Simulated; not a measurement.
Runs of the program on Zn. It takes space group P6_3/mmc (No. 194, hexagonal). Conventional cell: a = 2.670 Å, b = 2.670 Å, c = 4.966 Å, α = 90.00°, β = 90.00°, γ = 120.00°. Zn (site symmetry -6m2) is surrounded by 12 Zn at 2.67 to 2.92 Å.

| level | cutoff (eV) | gap on the mesh (eV) | pressure (GPa) | relaxed volume (Å³/atom) |
| --- | --- | --- | --- | --- |
| revPBE | 420 | none | 0.0 | 15.52 |
| r2SCAN | 500 | none | 0.0 | 14.13 |
| RPBE | 420 | none | 0.0 | (a) |
| LDA | 420 | none | 0.0 | 13.36 |
| PBEsol | 420 | none | 0.0 | 14.03 |
| BLYP | 420 | none | 0.0 | (b) |

Alike in all rows: task relaxation of cell and atoms; potentials or basis built-in PAW; no spin polarisation; cell relaxed; k mesh 11 × 11 × 6; smearing fermi-dirac 0.05 eV.

Problem. Estimate the missing entries.

Solution. (a) 15.55; (b) 18.42.

Caveats: the plane-wave basis is chosen anew once the cell has moved, so the energies of steps on either side of that aren't comparable; the PAW data sets come from PBE, with cores solved anew for the run's functional, which leaves a small shift of forces and pressure; the volume moved by over 15 % (some runs).

A gap of «none» marks a metal or a gap under the smearing width.

Runs at the PBE level aren't shown here.

Wall time of the runs with 2 atoms in the input: revPBE cell relaxation, 7.5 s; PBEsol cell relaxation, 7.7 s; RPBE cell relaxation, 9.3 s; LDA cell relaxation, 13 s; BLYP cell relaxation, 14 s; r2SCAN cell relaxation, 24 s. They ran on 2 threads of Intel Xeon Platinum 8375C (Ice Lake). This isn't a like-for-like benchmark. The hosts were shared, and the program was a development build.
